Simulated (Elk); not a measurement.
## SnSb: computed DOS

```cif
data_structure
_symmetry_space_group_name_H-M 'F-43m'
_symmetry_Int_Tables_number 216
_cell_length_a 6.9185
_cell_length_b 6.9185
_cell_length_c 6.9185
_cell_angle_alpha 90.000
_cell_angle_beta 90.000
_cell_angle_gamma 90.000
_cell_volume 331.15
loop_
_atom_site_label
_atom_site_type_symbol
_atom_site_symmetry_multiplicity
_atom_site_Wyckoff_symbol
_atom_site_fract_x
_atom_site_fract_y
_atom_site_fract_z
_atom_site_occupancy
Sn1 Sn 4 a 0.00000 0.00000 0.00000 1
Sb1 Sb 4 d 0.25000 0.25000 0.75000 1
```

The runs use the primitive cell with vectors (0.000, 3.459, 3.459), (3.459, 0.000, 3.459), (3.459, 3.459, 0.000) Å, to which the k mesh refers.

Symmetry: F-43m, No. 216, cubic system. Conventional cell: a = 6.918 Å, b = 6.918 Å, c = 6.918 Å, α = 90.00°, β = 90.00°, γ = 90.00°. Around Sn (site symmetry -43m) lie 4 Sb at 3.00 Å. Sb (site symmetry -43m) has 4 Sn at 3.00 Å as nearest neighbours.

The cell is the one relaxed in the Materials Project (mp-16365), not relaxed further here; entries there can be hypothetical.

No spin–orbit coupling, which matters for the heavy atoms here.

Computed with Elk 11.2.3 with local patches, DFT, PBE, all-electron APW+lo, Dirac cores, scalar-relativistic bands.

Settings: a Γ-centred 7×7×7 k mesh, Fermi–Dirac smearing of 0.0544 eV, R·Kmax = 8 on the mean sphere radius, lmax = 10, no spin polarisation; no run of a second program bears this one out, and levels, gaps and moments can depend on Elk's basis and start.

States per eV and cell, averaged over 0.6 eV, from -9.6 to 5.9 eV, with energies (bin centres) from the Fermi level; empty bins are left out. The partial columns, the largest 3 alone, are parts inside the muffin-tin spheres by angular momentum, or the part between the spheres (interstitial), summed over atoms of an element.

```tsv
E (eV)	total	interstitial	Sb p	Sn p
-9.4	1.06	0.33	0.00	0.03
-7.6	0.57	0.20	0.04	0.00
-7.1	1.50	0.52	0.11	0.02
-6.5	0.72	0.24	0.05	0.02
-5.9	0.36	0.11	0.03	0.01
-5.3	0.19	0.05	0.01	0.01
-4.8	0.10	0.02	0.01	0.00
-4.2	0.02	0.00	0.00	0.00
-3.6	1.07	0.60	0.28	0.18
-3.0	2.49	1.31	0.69	0.43
-2.4	2.34	1.16	0.72	0.42
-1.9	0.93	0.44	0.31	0.16
-1.3	0.20	0.09	0.06	0.03
-0.7	0.70	0.30	0.18	0.08
-0.1	1.53	0.72	0.38	0.15
0.5	1.27	0.64	0.29	0.13
1.0	0.97	0.55	0.10	0.21
1.6	1.73	0.95	0.23	0.39
2.2	1.72	0.93	0.27	0.37
2.8	1.72	0.96	0.30	0.33
3.3	2.18	1.18	0.38	0.44
3.9	1.51	0.76	0.29	0.35
4.5	0.40	0.19	0.09	0.09
5.1	0.75	0.56	0.05	0.04
5.7	2.61	1.82	0.29	0.17
```

Which of the resolved shells contributes most within 0.3 eV of the Fermi level?

Sb p, with 25 % of all states there; Sn s follows with 11 %.

The Elk run behind this (2 atoms in its input) needed 54 s on one thread (processor not recorded).
